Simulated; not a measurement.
**SrFeO3: relaxation of cell and atoms with PBEsol**

Crystal: SrFeO3.

```
Sr Fe O
1.0
     3.82881    0.00000    0.00000
     0.00000    3.82881    0.00000
     0.00000    0.00000    3.82881
Sr Fe O
1 1 3
Direct
  0.00000 0.00000 0.00000
  0.50000 0.50000 0.50000
  0.50000 0.50000 0.00000
  0.50000 0.00000 0.50000
  0.00000 0.50000 0.50000
```

The cell is a database's computed one.

* Program: an electronic-structure code
* Task: relaxation of cell and atoms
* Functional: PBEsol
* Potentials or basis: built-in PAW
* Cutoff: 420 eV (not typed: the program's choice for these potentials)
* k mesh: 7 × 7 × 7
* Occupations: fermi-dirac, width 0.05 eV
* Spin: collinear spin, ferromagnetic start
* Starting moments: [0.0, 3.0, 0.0, 0.0, 0.0] μB

```json
{
 "Relaxed volume": "10.78 Å³/atom",
 "Relaxed cell": "a = 3.777 Å, b = 3.777 Å, c = 3.777 Å, α = 90.00°, β = 90.00°, γ = 90.00°",
 "Space group after relaxing (to 0.05 Å)": "Pm-3m (No. 221)",
 "Energy gained by relaxing": "9.3 meV/atom",
 "Ionic steps": "7",
 "Pressure after relaxing": "0.0 GPa",
 "Band gap on the k mesh": "none (metal or under the smearing width)",
 "Net moment": "3.21 μB per cell",
 "Absolute moment": "3.29 μB per cell",
 "Site moments": "Sr +0.01; Fe +2.45; O +0.15 μB"
}
```

The path:
| step | energy change (eV) | largest force (eV/Å) | volume (Å³) |
| --- | --- | --- | --- |
| 1 | 0.0000 | 0.0000 | 56.13 |
| 2 | -0.0459 | 0.0000 | 54.70 |
| 3 | -0.0553 | 0.0000 | 53.85 |
| 4 | -0.0549 | 0.0000 | 53.97 |
| 5 | -0.0468 | 0.0000 | 53.97 |
| 6 | -0.0472 | 0.0000 | 53.89 |
| 7 | -0.0467 | 0.0000 | 53.89 |

Final structure:
```yaml
crystal:
  lattice:
    - [3.77729, 0.00000, 0.00000]
    - [0.00000, 3.77729, 0.00000]
    - [0.00000, 0.00000, 3.77729]
  atoms:
    - { symbol: Sr, position: [0.00000, 0.00000, 0.00000] }
    - { symbol: Fe, position: [0.50000, 0.50000, 0.50000] }
    - { symbol: O, position: [0.50000, 0.50000, 0.00000] }
    - { symbol: O, position: [0.50000, 0.00000, 0.50000] }
    - { symbol: O, position: [0.00000, 0.50000, 0.50000] }
```

Levels at points of the mesh, in eV from the Fermi level:
Spin up:
| k point | band 20 | band 21 | band 22 | band 23 | band 24 | band 25 | band 26 | band 27 | band 28 | band 29 |
| --- | --- | --- | --- | --- | --- | --- | --- | --- | --- | --- |
| (0.00, 0.00, 0.00) | -2.17 | -1.94 | -1.94 | -1.32 | -1.32 | -1.32 | 4.92 | 4.92 | 6.33 | 7.80 |
Spin down:
| k point | band 16 | band 17 | band 18 | band 19 | band 20 | band 21 | band 22 | band 23 | band 24 | band 25 |
| --- | --- | --- | --- | --- | --- | --- | --- | --- | --- | --- |
| (0.00, 0.00, 0.00) | -1.81 | -1.81 | -1.06 | -1.06 | -1.06 | -0.80 | -0.80 | -0.80 | 0.51 | 0.51 |

Run time: 20 s on 2 threads of Arm Neoverse V2 (shared host), peak memory 0.36 GiB.

Caveat: the plane-wave basis is chosen anew once the cell has moved, so the energies of steps on either side of that aren't comparable; the pressure holds a Pulay correction of +0.8 GPa for the finite cutoff; a cell with one magnetic atom can't hold antiferromagnetic order, which such compounds often take; semilocal functionals often make such compounds metallic where correlation or magnetic order opens a gap, which also shifts bond lengths; the PAW data sets come from PBE, with cores solved anew for the run's functional, which leaves a small shift of forces and pressure. With open d or f shells a metallic result of PBEsol can be an artefact of self-interaction; +U or a hybrid may open a gap.
